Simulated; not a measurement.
Crystal: TiSe2.

```
CELL_PARAMETERS angstrom
3.53600 0.00000 0.00000
-1.76800 3.06227 0.00000
0.00000 0.00000 6.00400
ATOMIC_POSITIONS crystal
Se 0.66667 0.33333 0.74480
Se 0.33333 0.66667 0.25520
Ti 0.00000 0.00000 0.00000
```

Base run:

| Property | Result |
| --- | --- |
| Program | unnamed code |
| Functional | LDA |
| Potentials or basis | all-electron LAPW, scalar-relativistic |
| Cutoff | 248 eV (chosen from the basis error) |
| Basis error allowed | 0.002 eV/atom |
| k mesh | 9 × 9 × 5 |
| Occupations | fermi-dirac, width 0.05 eV |
| Spin | no spin polarisation |

Its results: pressure -4.8 GPa; largest force 0.280 eV/Å.

Question: The run is repeated on the same cell with these changes: functional from LDA to PBEsol. What comes out?

Answer: Pressure -2.3 GPa; largest force 0.096 eV/Å.

PBEsol binds less tightly than LDA, so the same cell stands under more pressure.

Caveats: this functional lacks dispersion, which binds the layers, so the pressure and a relaxed spacing across them are unreliable (some runs).

Wall-clock times with 3 atoms in the input: LDA band structure, 17 s; PBEsol band structure, 17 s. They ran on 2 threads of Arm Neoverse V1. The times give a sense of scale, and aren't a controlled comparison. The hosts were shared, so the times are rough. The program was a development build.
